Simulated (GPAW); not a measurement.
Runs of GPAW 26.7.0 on Ge. Symmetry: P6_3/mmc, No. 194, hexagonal system. Conventional cell: a = 3.998 Å, b = 3.998 Å, c = 6.599 Å, α = 90.00°, β = 90.00°, γ = 120.00°. Ge (site symmetry 3m) is surrounded by 4 Ge at 2.45 to 2.47 Å. This isn't the form of Ge at room conditions, which is diamond.

| task | cell | k mesh | cutoff (eV) | smearing | maxiter | optimizer | fmax | max steps | target pressure | mesh quality | gap on the mesh (eV) | pressure (GPa) | largest force (eV/Å) |
| --- | --- | --- | --- | --- | --- | --- | --- | --- | --- | --- | --- | --- | --- |
| relaxation of cell and atoms | relaxed to 2 GPa | 7 × 7 × 4 | 600 | fermi-dirac 0.05 eV | 150 | BFGS | 0.02 eV/Å | 60 | 2 GPa | not flagged | none | 2.0 | 0.02 |
| relaxation of cell and atoms | relaxed to 5 GPa | 7 × 7 × 4 | 600 | fermi-dirac 0.05 eV | 150 | BFGS | 0.02 eV/Å | 60 | 5 GPa | not flagged | none | 5.0 | 0.01 |
| relaxation of cell and atoms | relaxed to 20 GPa | 7 × 7 × 4 | 600 | fermi-dirac 0.05 eV | 150 | BFGS | 0.02 eV/Å | 60 | 20 GPa | not flagged | none | 20.0 | 0.01 |
| G0W0 quasiparticle levels | as given | 4 × 4 × 2 | 450 | fermi-dirac 0.001 eV | 150 | - | - | - | - | coarse | 0.10 | - | - |
| relaxation of cell and atoms | relaxed to 10 GPa | 7 × 7 × 4 | 600 | fermi-dirac 0.05 eV | 150 | BFGS | 0.02 eV/Å | 60 | 10 GPa | not flagged | none | 10.0 | 0.01 |
| single point | as given | 6 × 6 × 4 | 450 | fermi-dirac 0.05 eV | 120 | - | - | - | - | not flagged | 0.07 | (a) | - |
| relaxation of cell and atoms | relaxed to 30 GPa | 7 × 7 × 4 | 600 | fermi-dirac 0.05 eV | 150 | BFGS | 0.02 eV/Å | 60 | 30 GPa | not flagged | none | 30.0 | 0.01 |
| relaxation of cell and atoms | relaxed | 7 × 7 × 4 | 600 | fermi-dirac 0.05 eV | 150 | BFGS | 0.02 eV/Å | 60 | - | not flagged | 0.07 | 0.0 | 0.02 |

Alike in all rows: level PBEsol; potentials or basis PAW data sets generated in the run's folder for this functional, pw; no spin polarisation.

Task: Fill in the values left out.

Result: (a) 0.3.

Caveats: some runs use coarse meshes; the real-space grid changes only in steps as the cell moves (some runs); the long-wavelength limit can be off by a per cent or two (some runs); the cutoff is short for stress and forces, so pressures can be off by a GPa or more (some runs); an odd mesh through Γ misses points on the zone boundary, where band edges often lie (some runs).

A k mesh can miss the band edges, and the runs leave out spin-orbit coupling on Ge.

A gap of «none» marks a metal or a gap under the smearing width.

Cost: 8 timed runs behind this (inputs of 4 atoms) took 13 s to 9.3 min of wall time each (median 83 s), on one thread of Arm Neoverse V2. Of these: PBEsol single point, 13 s; PBEsol cell relaxation (6 runs), 70 s to 2.3 min each. The times give a sense of scale, and aren't a controlled comparison. The hosts were shared, so the times are rough.
